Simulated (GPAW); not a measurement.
# NiH2O2 (P-3m1) in GPAW: settings compared, part 2 of 2

GPAW 26.7.0. The steps go on from the part before.

**3. Band structure, PBEsol, collinear spin, ferromagnetic start**

run.py

```python
from ase import Atoms
from ase.dft.bandgap import bandgap
from ase.io import write
from ase.units import GPa
from gpaw import GPAW, PW, setup_paths

setup_paths.insert(0, '.')

atoms = Atoms(['Ni', 'O', 'O', 'H', 'H'],
              cell=[[3.1268, 0.0, 0.0],
                    [-1.5634, 2.7078882326, 0.0],
                    [0.0, 0.0, 4.606]],
              scaled_positions=[[0.0, 0.0, 0.0],
                                [0.6666666667, 0.3333333333, 0.7847],
                                [0.3333333333, 0.6666666667, 0.2153],
                                [0.6666666667, 0.3333333333, 0.5463],
                                [0.3333333333, 0.6666666667, 0.4537]],
              pbc=True)
atoms.set_initial_magnetic_moments([1.0, 0.0, 0.0, 0.0, 0.0])

calc = GPAW(mode=PW(800),
            xc='PBEsol',
            kpts={'size': (7, 7, 4), 'gamma': True},
            occupations={'name': 'fermi-dirac', 'width': 0.05},
            nbands=30,
            convergence={'density': 1e-05, 'energy': 1e-05},
            maxiter=150,
            txt='gpaw.txt')
atoms.calc = calc
energy = atoms.get_potential_energy()
forces = atoms.get_forces()
stress = atoms.get_stress()
calc.write('gs.gpw')
write('result.traj', atoms)
print(f'Energy: {energy:.6f} eV')
print('Forces (eV/A):')
print(forces.round(4))
print('Stress (GPa):', (stress / GPa).round(3))
print('Moments:', calc.get_magnetic_moments().round(3))
print('Fermi level:', round(calc.get_fermi_level(), 4), 'eV')
print(f'Gap: {bandgap(calc)[0]:.4f} eV, direct: {bandgap(calc, direct=True)[0]:.4f} eV')

path = atoms.cell.bandpath('GMKGALHA,LM,KH', npoints=100, eps=1e-4)
bs_calc = calc.fixed_density(kpts=path, symmetry='off', nbands=43,
                             convergence={'bands': 'CBM+6.0', 'eigenstates': 1e-6}, txt='bands.txt')
bs = bs_calc.band_structure()
bs.write('bs.json')
print(f'Gap on the path: {bandgap(bs_calc)[0]:.4f} eV')
```

Potentials or basis: PAW data sets generated in the run's folder for this functional, pw.

Command:

```bash
$ gpaw-setup -f PBEsol H Ni O
$ OMP_NUM_THREADS=1 python run.py
```

The run converged. Its results:

```
Free energy             : -29.2318 eV
Pressure                : -11.1 GPa
Largest force           : 3.471 eV/Å
Band gap on the k mesh  : 0.76 eV, indirect (least direct gap 1.11 eV)
Band gap along the path : 0.90 eV, indirect (least direct gap 1.11 eV)
Net moment              : 2.00 μB per cell
Site moments            : Ni +1.60; O +0.14; H +0.00 μB
```

Forces on the atoms (eV/Å):
```
Ni   0.000  0.000  0.000
O    0.000  0.000 -3.471
O    0.000  0.000  3.471
H    0.000  0.000  3.337
H    0.000  0.000 -3.337
```

Stress tensor (GPa, compression positive):
```
 -0.04   0.00   0.00
  0.00  -0.04   0.00
  0.00   0.00 -33.26
```

Levels at the corners of the path, in eV from the valence-band top:
Spin up:
| point | band 14 | band 15 | band 16 | band 17 | band 18 |
| --- | --- | --- | --- | --- | --- |
| Γ | -1.71 | -0.12 | -0.12 | 0.99 | 5.14 |
| M | -1.58 | -1.31 | -0.12 | 4.65 | 6.14 |
| K | -1.77 | -1.10 | -1.10 | 5.97 | 5.97 |
| Γ | -1.71 | -0.12 | -0.12 | 0.99 | 5.14 |
| A | -1.73 | 0.00 | 0.00 | 3.29 | 5.48 |
| L | -1.60 | -1.25 | -0.33 | 4.86 | 5.31 |
| H | -1.66 | -0.71 | -0.71 | 5.57 | 5.57 |
| A | -1.73 | 0.00 | 0.00 | 3.29 | 5.48 |
| L | -1.60 | -1.25 | -0.33 | 4.86 | 5.31 |
| M | -1.58 | -1.31 | -0.12 | 4.65 | 6.14 |
| K | -1.77 | -1.10 | -1.10 | 5.97 | 5.97 |
| H | -1.66 | -0.71 | -0.71 | 5.57 | 5.57 |
Spin down:
| point | band 10 | band 11 | band 12 | band 13 | band 14 | band 15 | band 16 | band 17 | band 18 |
| --- | --- | --- | --- | --- | --- | --- | --- | --- | --- |
| Γ | -2.44 | -2.44 | -0.83 | -0.83 | -0.70 | 1.19 | 1.82 | 1.82 | 5.23 |
| M | -3.90 | -3.84 | -1.09 | -0.54 | -0.51 | 1.14 | 1.89 | 4.85 | 6.38 |
| K | -5.12 | -3.47 | -0.87 | -0.50 | -0.49 | 1.09 | 1.09 | 6.26 | 6.26 |
| Γ | -2.44 | -2.44 | -0.83 | -0.83 | -0.70 | 1.19 | 1.82 | 1.82 | 5.23 |
| A | -2.59 | -2.59 | -0.85 | -0.84 | -0.75 | 1.95 | 1.95 | 3.48 | 5.77 |
| L | -4.09 | -3.59 | -1.05 | -0.54 | -0.51 | 1.14 | 1.73 | 5.13 | 5.46 |
| H | -4.34 | -4.21 | -0.79 | -0.55 | -0.55 | 1.52 | 1.53 | 5.74 | 5.74 |
| A | -2.59 | -2.59 | -0.85 | -0.84 | -0.75 | 1.95 | 1.95 | 3.48 | 5.77 |
| L | -4.09 | -3.59 | -1.05 | -0.54 | -0.51 | 1.14 | 1.73 | 5.13 | 5.46 |
| M | -3.90 | -3.84 | -1.09 | -0.54 | -0.51 | 1.14 | 1.89 | 4.85 | 6.38 |
| K | -5.12 | -3.47 | -0.87 | -0.50 | -0.49 | 1.09 | 1.09 | 6.26 | 6.26 |
| H | -4.34 | -4.21 | -0.79 | -0.55 | -0.55 | 1.52 | 1.53 | 5.74 | 5.74 |

Caveat: the stock nickel data set gives pressures a few GPa off other programs; a cell with one magnetic atom can't hold antiferromagnetic order, which such compounds often take; forces of over 1 eV/Å show positions far from the minimum, so gaps and moduli don't describe the material at rest.

**4. Band structure, LDA, collinear spin, ferromagnetic start**

run.py: that of step 3 with these lines changed.

```diff
@@ -4,5 +4,3 @@
 from ase.units import GPa
-from gpaw import GPAW, PW, setup_paths
-
-setup_paths.insert(0, '.')
+from gpaw import GPAW, PW
 
@@ -21,3 +19,3 @@
 calc = GPAW(mode=PW(800),
-            xc='PBEsol',
+            xc='LDA',
             kpts={'size': (7, 7, 4), 'gamma': True},
```

Potentials or basis: the program's PAW data sets (release 1.2.1) made for this functional, pw.

Command:

```bash
$ OMP_NUM_THREADS=1 python run.py
```

Results (log left out):

* Free energy: -30.7463 eV
* Pressure: -16.6 GPa
* Largest force: 3.220 eV/Å
* Band gap on the k mesh: 0.45 eV, indirect (least direct gap 0.83 eV)
* Band gap along the path: 0.59 eV, indirect (least direct gap 0.93 eV)
* Net moment: 2.00 μB per cell
* Site moments: Ni +1.57; O +0.14; H +0.00 μB

Forces on the atoms (eV/Å):
```
Ni   0.000  0.000  0.000
O    0.000  0.000 -3.077
O    0.000  0.000  3.077
H    0.000  0.000  3.220
H    0.000  0.000 -3.220
```

Stress tensor (GPa, compression positive):
```
 -6.30   0.00   0.00
  0.00  -6.30   0.00
  0.00   0.00 -37.28
```

Levels at the corners of the path, in eV from the valence-band top:
Spin up:
```
point  band 14  band 15  band 16  band 17  band 18
    Γ    -1.77    -0.12    -0.12     0.87     5.02
    M    -1.64    -1.24    -0.12     4.51     5.97
    K    -1.78    -1.09    -1.09     5.82     5.82
    Γ    -1.77    -0.12    -0.12     0.87     5.02
    A    -1.79     0.00     0.00     3.10     5.38
    L    -1.65    -1.18    -0.32     4.69     5.15
    H    -1.71    -0.67    -0.67     5.42     5.42
    A    -1.79     0.00     0.00     3.10     5.38
    L    -1.65    -1.18    -0.32     4.69     5.15
    M    -1.64    -1.24    -0.12     4.51     5.97
    K    -1.78    -1.09    -1.09     5.82     5.82
    H    -1.71    -0.67    -0.67     5.42     5.42
```
Spin down:
| point | band 12 | band 13 | band 14 | band 15 | band 16 | band 17 |
| --- | --- | --- | --- | --- | --- | --- |
| Γ | -0.85 | -0.84 | -0.69 | 1.07 | 1.53 | 1.53 |
| M | -1.10 | -0.53 | -0.50 | 0.82 | 1.59 | 4.70 |
| K | -0.86 | -0.50 | -0.49 | 0.77 | 0.78 | 6.10 |
| Γ | -0.85 | -0.84 | -0.69 | 1.07 | 1.53 | 1.53 |
| A | -0.87 | -0.86 | -0.75 | 1.66 | 1.66 | 3.29 |
| L | -1.05 | -0.53 | -0.49 | 0.82 | 1.43 | 4.94 |
| H | -0.78 | -0.54 | -0.53 | 1.21 | 1.21 | 5.59 |
| A | -0.87 | -0.86 | -0.75 | 1.66 | 1.66 | 3.29 |
| L | -1.05 | -0.53 | -0.49 | 0.82 | 1.43 | 4.94 |
| M | -1.10 | -0.53 | -0.50 | 0.82 | 1.59 | 4.70 |
| K | -0.86 | -0.50 | -0.49 | 0.77 | 0.78 | 6.10 |
| H | -0.78 | -0.54 | -0.53 | 1.21 | 1.21 | 5.59 |

Caveat: the stock nickel data set gives pressures a few GPa off other programs; a cell with one magnetic atom can't hold antiferromagnetic order, which such compounds often take; forces of over 1 eV/Å show positions far from the minimum, so gaps and moduli don't describe the material at rest.

**5. Overview**

```tsv
task	level	potentials or basis	k mesh	cutoff (eV)	smearing	response ecut	response k mesh	response bands	kernels	coarser k mesh	gap on the mesh (eV)	pressure (GPa)	moment (μB)	largest force (eV/Å)
dielectric tensor	LDA	the program's PAW data sets (release 1.2.1) made for this functional, pw	8 × 8 × 5	600	fermi-dirac 0.001 eV	80 eV	12 × 12 × 7	55	["RPA"]	9 × 9 × 5	0.53	-	2.00	-
band structure	PBEsol	PAW data sets generated in the run's folder for this functional, pw	7 × 7 × 4	800	fermi-dirac 0.05 eV	-	-	-	-	-	0.76	-11.1	2.00	3.47
band structure	LDA	the program's PAW data sets (release 1.2.1) made for this functional, pw	7 × 7 × 4	800	fermi-dirac 0.05 eV	-	-	-	-	-	0.45	-16.6	2.00	3.22
```

Alike in all rows: spin collinear, ferromagnetic start; cell as given.

Caveats: the stock nickel data set gives pressures a few GPa off other programs; a cell with one magnetic atom can't hold antiferromagnetic order, which such compounds often take; forces of over 1 eV/Å show positions far from the minimum, so gaps and moduli don't describe the material at rest (some runs); the gap is small at this level, which inflates the dielectric constant (some runs); the long-wavelength limit can be off by several per cent where d states take part (some runs); an odd mesh through Γ misses points on the zone boundary, where band edges often lie (some runs).

Total energies depend on the potentials used, so only differences within one code and one set of settings carry meaning.
